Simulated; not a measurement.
# Al3Cu: a faulty run and its cure

The input below was meant for crystalline Al3Cu, with PBE, plane waves and PAW.

```yaml
crystal:
  lattice:
    - [2.7784054294, 0.0, 0.0]
    - [0.0, 2.7784054294, 0.0]
    - [0.0, 0.0, 7.51340341]
  atoms:
    - { symbol: Al, position: [0.0, 0.0, 0.5] }
    - { symbol: Al, position: [0.5, 0.5, 0.22611551] }
    - { symbol: Al, position: [0.5, 0.5, 0.77388449] }
    - { symbol: Cu, position: [0.0, 0.0, 0.0] }
basis:
  ecutwfc: 110
kpoints:
  mp_grid: { grid: [16, 16, 6] }
hamiltonian:
  xc: pbe
scf:
  occupations: { method: gaussian, width: 0.1 }
  max_iter: 52
output:
  forces: true
  stress: true
  eigenvalues: true
```

Command:

```bash
dft run input.yaml --threads 1 --pin off --max-ram 2560MiB --backend cpu --events-out ev --progress --plain --runs-dir out
```

From the log (HF is the Harris–Foulkes energy, dr2 the density residual in eV):

```text
Pseudopotential: Al, paw, valence charge 3, recommended cutoff 420 eV (normal)
Pseudopotential: Cu, paw, valence charge 19, recommended cutoff 420 eV (normal)
Crystal: 4 atoms, lattice volume = 58.000 Å³
Basis set: ecut = 110 eV, 169 PW (Γ), exchange–correlation on 20×20×54 points (8 copies of the dense FFT grid, shifted against one another)
Bands: 18, of which v1, the nominal top of the filled ones, is band 14 counted from 1 (13 counted from 0)
Symmetry: 16 space group operations
Space group: P4/mmm (ITA 123), of the structure as read, at distance tolerance 3.9e-5 Å
k-points: 180 of 1536
Initial density: superposition of atomic densities, corrected by the library's trained network
SCF iter   1: HF=-8046.944609 eV  Δρ=1.28e0  dr2=7.13e2
automatic band count: the SCF goes on with 22 bands, as 18 were too few: the levels above may hold too much charge
SCF iter   2: HF=-7910.602246 eV  Δρ=5.13e-1  dr2=2.26e2
SCF iter   3: HF=-7957.831295 eV  Δρ=3.04e-1  dr2=4.50e2
SCF iter   4: HF=-7862.120676 eV  Δρ=1.29e-1  dr2=8.34e0
   ...
SCF iter  11: HF=-7859.724445 eV  Δρ=4.07e-5  dr2=8.35e-7
SCF iter  12: HF=-7859.724445 eV  Δρ=1.34e-5  dr2=1.04e-7
SCF iter  13: F=-7859.724445 eV  HF=-7859.724445 eV  Δρ=1.53e-6  dr2=1.38e-9
SCF 1 converged in 13 iterations: F = -7859.724445 eV  dr2 = 1.38e-9
SCF converged after 13 iterations
Free energy (F): -7859.724445 eV
E sigma→0 (E₀):  -7859.719981 eV
Entropy (-TS):   -0.008929 eV (-2.232 meV/atom)
Fermi energy:    11.193105 eV
--- Forces (eV/Å), atoms counted from 1 ---
  atom   1  Al    -0.00000000     0.00000000     0.00000000
  atom   2  Al     0.00000000     0.00000000    -1.19990621
  atom   3  Al     0.00000000     0.00000000     1.19990621
  atom   4  Cu    -0.00000000    -0.00000000     0.00000000
--- Stress (GPa, compression-positive) ---
       17.945194       0.000000       0.000000
        0.000000      17.945194       0.000000
        0.000000       0.000000      -1.623919
  P = ⅓ Tr σ = 11.4222 GPa (114.222 kbar)
```

Problem. The run finished without an error. What is wrong all the same?

Solution. The fault is a cutoff far under the potentials' need. The plane waves can't represent the pseudo-wavefunctions. The cure is the recommended cutoff.

Fix (which also takes the iteration limit of the reference run):

```diff
 basis:
-  ecutwfc: 110
+  ecutwfc: 420
 scf:
-  max_iter: 52
```

Result of the mended run: a pressure of 3.84 GPa, a largest force of 0.079 eV/Å, no gap. The faulty run's energy lay 94.57 eV per atom higher.

The mended run took 25 s on 1 thread of Intel(R) Xeon(R) Processor @ 2.50GHz (Skylake/Cascade Lake) (shared host), peak memory 0.46 GiB.